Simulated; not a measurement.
Crystal: CuAu3.

```
Au Cu
1.0
     3.98000    0.00000    0.00000
     0.00000    3.98000    0.00000
     0.00000    0.00000    3.98000
Au Cu
3 1
Direct
  0.50000 0.50000 0.00000
  0.50000 0.00000 0.50000
  0.00000 0.50000 0.50000
  0.00000 0.00000 0.00000
```

* Program: an electronic-structure code
* Task: single point
* Functional: PBE
* Potentials or basis: built-in PAW
* Cutoff: 420 eV (not typed: the program's choice for these potentials)
* k mesh: 7 × 7 × 7
* Occupations: fermi-dirac, width 0.05 eV
* Spin: no spin polarisation

On this cell: pressure 7.8 GPa; largest force zero by symmetry; band gap on the k mesh none (metal or under the smearing width).

The same run follows on a disturbed copy (atoms moved at random, drawn with an rms of 0.05 Å):

```
CELL_PARAMETERS angstrom
3.98000 0.00000 0.00000
0.00000 3.98000 0.00000
0.00000 0.00000 3.98000
ATOMIC_POSITIONS crystal
Au 0.52201 0.49983 0.99671
Au 0.49135 0.99340 0.49211
Au 0.00488 0.49655 0.48390
Cu 0.00104 0.00460 0.00834
```

Task: What changes?

Result: The energy (extrapolated to zero smearing) moves by +12.6 meV/atom; pressure 8.4 GPa; largest force 0.681 eV/Å; band gap on the k mesh none (metal or under the smearing width).

Forces in eV/Å, atoms in the order of the input:
```
Au  -0.467 -0.098 -0.486
Au   0.268  0.210  0.306
Au   0.111 -0.022  0.514
Cu   0.088 -0.089 -0.334
```

Stress tensor (GPa, compression positive):
```
 8.40 -0.12  0.46
-0.12  8.41  0.13
 0.46  0.13  8.40
```

Of two timed runs behind this (PBE single point; inputs of 4 atoms), the shorter took 1.3 s of wall time and the longer 17 s, on 2 threads of Arm Neoverse V2. Launch command: `dft run input.yaml --threads 2 --pin off --max-ram 5120MiB --backend cpu --events-out ev --progress --plain --runs-dir out`. The hosts were shared, and the program was a development build.
